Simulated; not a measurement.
Runs of the program on Ag2S. The structure is cubic, space group Fm-3m (No. 225). Conventional cell: a = 6.248 Å, b = 6.248 Å, c = 6.248 Å, α = 90.00°, β = 90.00°, γ = 90.00°. Ag (site symmetry -43m) has 4 S at 2.71 Å as nearest neighbours. S (site symmetry m-3m) is surrounded by 8 Ag at 2.71 Å. The cell is a database's computed one.

```tsv
task	level	cell	cutoff (eV)	points for each segment of the path	gap on the mesh (eV)	pressure (GPa)
band structure	revPBE	as given	420	14	none	1.8
density of states	r2SCAN	as given	500	-	none	-1.8
band structure	PBEsol	as given	420	14	none	(a)
band structure	r2SCAN	as given	500	14	none	-1.8
single point	PBE	strained by +1 %	420	-	none	-1.5
single point	PBE	strained by +2 %	420	-	none	-2.6
band structure	RPBE	as given	420	14	none	(b)
band structure	PBE	as given	420	14	none	-0.3
```

Alike in all rows: potentials or basis built-in PAW; no spin polarisation; k mesh 7 × 7 × 7; smearing fermi-dirac 0.05 eV.

Problem. Estimate the missing entries.

Solution. (a) -5.1; (b) 2.6.

Caveats: the PAW data sets come from PBE, with cores solved anew for the run's functional, which leaves a small shift of forces and pressure (some runs).

A k mesh can miss the band edges, and the runs leave out spin-orbit coupling on Ag.

A gap of «none» marks a metal or a gap under the smearing width.

Run times: 8 timed runs behind this (inputs of 3 atoms) took 1.4 to 5.8 s of wall time each (median 2.9 s), on 2 threads of Intel Xeon 6975P-C (Granite Rapids). Among them: PBE single point (2 runs), 1.4 s each; PBEsol band structure, 2.7 s; revPBE band structure, 3.2 s; r2SCAN band structure, 5.8 s. Each time covers all that its run computed. The hosts were shared, so the times are rough. The program was a development build.
